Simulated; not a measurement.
Crystal: BaFeO3.

```
CELL_PARAMETERS angstrom
4.02000 0.00000 0.00000
0.00000 4.02000 0.00000
0.00000 0.00000 4.02000
ATOMIC_POSITIONS crystal
Ba 0.00000 0.00000 0.00000
Fe 0.50000 0.50000 0.50000
O 0.50000 0.00000 0.50000
O 0.00000 0.50000 0.50000
O 0.50000 0.50000 0.00000
```

| Property | Result |
| --- | --- |
| Program | unnamed code |
| Task | relaxation of cell and atoms |
| Functional | PBE |
| Dispersion | D3(BJ) |
| Potentials or basis | built-in PAW |
| Cutoff | 420 eV (not typed: the program's choice for these potentials) |
| k mesh | 7 × 7 × 7 |
| Occupations | fermi-dirac, width 0.05 eV |
| Spin | collinear spin, ferromagnetic start |
| Starting moments | [0.0, 3.0, 0.0, 0.0, 0.0] μB |

At the start: volume 12.99 Å³/atom.

Question: How do energy, volume and symmetry change on relaxing?

Answer: It ends after 7 steps and the volume is 12.17 Å³/atom (-6.3 %); space group Pm-3m (No. 221, to 0.05 Å); moment 3.81 μB per cell.

Step by step:
| step | energy change (eV) | largest force (eV/Å) | volume (Å³) |
| --- | --- | --- | --- |
| 1 | 0.0000 | 0.0000 | 64.96 |
| 2 | -0.1207 | 0.0000 | 61.52 |
| 3 | -0.1252 | 0.0000 | 60.91 |
| 4 | -0.1250 | 0.0000 | 60.98 |
| 5 | -0.1142 | 0.0000 | 60.98 |
| 6 | -0.1147 | 0.0000 | 60.86 |
| 7 | -0.1144 | 0.0000 | 60.86 |

Final structure:
```
Ba Fe O
1.0
     3.93339    0.00000    0.00000
     0.00000    3.93339    0.00000
     0.00000    0.00000    3.93339
Ba Fe O
1 1 3
Direct
  0.00000 0.00000 0.00000
  0.50000 0.50000 0.50000
  0.50000 0.00000 0.50000
  0.00000 0.50000 0.50000
  0.50000 0.50000 0.00000
```

Caveat: the plane-wave basis is chosen anew once the cell has moved, so the energies of steps on either side of that aren't comparable; the pressure holds a Pulay correction of +0.6 GPa for the finite cutoff; a cell with one magnetic atom can't hold antiferromagnetic order, which such compounds often take.

Time and hardware: the PBE+D3(BJ) cell relaxation behind this (5 atoms in its input) took 16 s of wall time on 2 threads of Arm Neoverse V2, with a peak memory of 0.39 GiB. Launch command: `dft run input.yaml --threads 2 --pin off --max-ram 5632MiB --backend cpu --events-out ev --progress --plain --runs-dir out`. The host was shared, and the program was a development build.
